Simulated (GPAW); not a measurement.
Write an ASE script for GPAW 26.7.0 that does the following.

- Task: equation of state
- Functional: revTPSS
- Potentials or basis: GPAW PAW data sets (gpaw-data 1.2.1)
- Cutoff: 600 eV
- Basis: pw
- k mesh: 11 × 11 × 11
- Occupations: fermi-dirac, width 0.05 eV
- Spin: no spin polarisation
- Eigensolver: davidson
- Maxiter: 150
- Eos scales: [0.94, 0.96, 0.98, 1.0, 1.02, 1.04, 1.06]

The structure of Ag lies in Ag.cif:

```cif
data_Ag
_cell_length_a 2.88888475
_cell_length_b 2.88888475
_cell_length_c 2.88888475
_cell_angle_alpha 60.00000000
_cell_angle_beta 60.00000000
_cell_angle_gamma 60.00000000
_space_group_name_H-M_alt 'P1'
_space_group_name_Hall 'P 1'
_space_group_IT_number 1
loop_
_space_group_symop_operation_xyz
'x,y,z'
loop_
_atom_site_label
_atom_site_type_symbol
_atom_site_symmetry_multiplicity
_atom_site_Wyckoff_symbol
_atom_site_fract_x
_atom_site_fract_y
_atom_site_fract_z
_atom_site_occupancy
Ag1 Ag 1 a 0.0000000000 0.0000000000 0.0000000000 1
```

One way to write it, as run:

run.py

```python
from ase.eos import EquationOfState
from ase.io import Trajectory, read
from ase.units import GPa
from gpaw import GPAW, PW

atoms = read('Ag.cif')

traj = Trajectory('eos.traj', 'w')
volumes, energies = [], []
for x in [0.94, 0.96, 0.98, 1.0, 1.02, 1.04, 1.06]:
    a = atoms.copy()
    a.set_cell(atoms.cell * x**(1 / 3), scale_atoms=True)
    calc = GPAW(mode=PW(600),
                xc='MGGA_X_REVTPSS+MGGA_C_REVTPSS',
                kpts={'size': (11, 11, 11), 'gamma': True},
                occupations={'name': 'fermi-dirac', 'width': 0.05},
                nbands=18,
                convergence={'density': 1e-05, 'energy': 1e-05},
                eigensolver='davidson',
                maxiter=150,
                txt=f'eos-{x:.2f}.txt')
    a.calc = calc
    energies.append(a.get_potential_energy(force_consistent=True))
    volumes.append(a.get_volume())
    p = -a.get_stress()[:3].mean() / GPa
    calc.write(f'eos-{x:.2f}.gpw')
    traj.write(a)
    print(f'{x:.2f} {volumes[-1]:10.4f} A^3 {energies[-1]:14.6f} eV {p:9.3f} GPa', flush=True)

v0, e0, B = EquationOfState(volumes, energies, eos='birchmurnaghan').fit()
print(f'V0 = {v0:.4f} A^3, E0 = {e0:.6f} eV, B0 = {B / GPa:.2f} GPa')
```

Potentials or basis: GPAW PAW data sets (gpaw-data 1.2.1), pw.

Run with:

```bash
$ OMP_NUM_THREADS=1 python run.py
```

Results of the run:

```yaml
Equilibrium_volume: "16.50 Å³/atom (rough: see the caveat)"
Bulk_modulus: 120 GPa (rough)
```

Caveat: the PAW data sets were made with another functional, which shifts forces and pressure a little.

It took 5.8 min on 1 thread of Intel(R) Xeon(R) Platinum 8488C (Sapphire Rapids), with other jobs on the host, peak memory 0.64 GiB.
